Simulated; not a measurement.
O (Cmme) from a database of computed structures: a field-response calculation (clamped ions) (r2SCAN). The geometry is the r2SCAN+rVV10 minimum.

```yaml
crystal:
  lattice:
    - [4.0422275034, 0.0, -0.0510976291]
    - [0.0, 4.0261597155, 0.0]
    - [-1.0645667235, 0.0, 2.7914532645]
  atoms:
    - { symbol: O, position: [0.3398637733, 0.6842021034, 0.6702381013] }
    - { symbol: O, position: [0.6601362267, 0.6842021034, 0.8297618987] }
    - { symbol: O, position: [0.6601362267, 0.3157978966, 0.3297618987] }
    - { symbol: O, position: [0.3398637733, 0.3157978966, 0.1702381013] }
kpoints:
  mp_grid: { grid: [6, 6, 8] }
hamiltonian:
  xc: r2scan
scf:
  occupations: { method: fixed }
dielectric: {}
```

Some lines of the output have been replaced by numbered gaps.
```
Functional definition: r2SCAN
Crystal: 4 atoms, lattice volume = 45.211 Å³
Basis set: ecut = 500 eV, 1163 PW (Γ)
[1]
Symmetry: 4 space group operations
k-points: 148 of 288 (irreducible under 1 space group operation, time reversal used)
Free energy (F): -2263.456674 eV
Fermi energy:    1.785769 eV
--- Dielectric response (ions clamped): 3 representative field directions + reference, inside a basis on a mesh of 1728 k-points ---
  ε∞ (high-frequency dielectric tensor):
[2]
  Born effective charges Z* (e; rows j = field, columns β = displacement):
    site 0:
         0.00000    0.24999    0.00000
         1.47799    0.00000    0.56361
         0.00000    0.09567    0.00000
    site 1:
         0.00000   -0.24999    0.00000
        -1.47799    0.00000   -0.56361
         0.00000   -0.09567    0.00000
    site 2:
         0.00000    0.24999    0.00000
         1.47799    0.00000    0.56361
         0.00000    0.09567    0.00000
    site 3:
         0.00000   -0.24999    0.00000
        -1.47799    0.00000   -0.56361
         0.00000   -0.09567    0.00000
  ε∞ is read to err by 4.0e-2, Z* by 8.1e-3 e
```

**Question.** Give the withheld lines. They hold ε∞ (with the ionic part, where printed), the band count.

**Answer.**
```
[1]
Bands: 16, of which v1, the nominal top of the filled ones, is band 12 counted from 1 (11 counted from 0)
[2]
        3.434686     0.000000    -3.045733
        0.000000     4.136866     0.000000
       -3.045733     0.000000    10.261133
```

ε∞: a tensor with principal values 2.27, 4.14, 11.42. Born charges, averaged over directions: O 0.00 e.

Run as `dft run input.yaml --threads 2 --pin off --max-ram 2211MiB --backend cpu --events-out ev --progress --plain --runs-dir out`. It took 3.4 min on 2 threads of Arm Neoverse V2, with other jobs on the host, load about 1.0 per core; peak host memory 1.8 GiB.

Calculated for a static, non-magnetic cell.
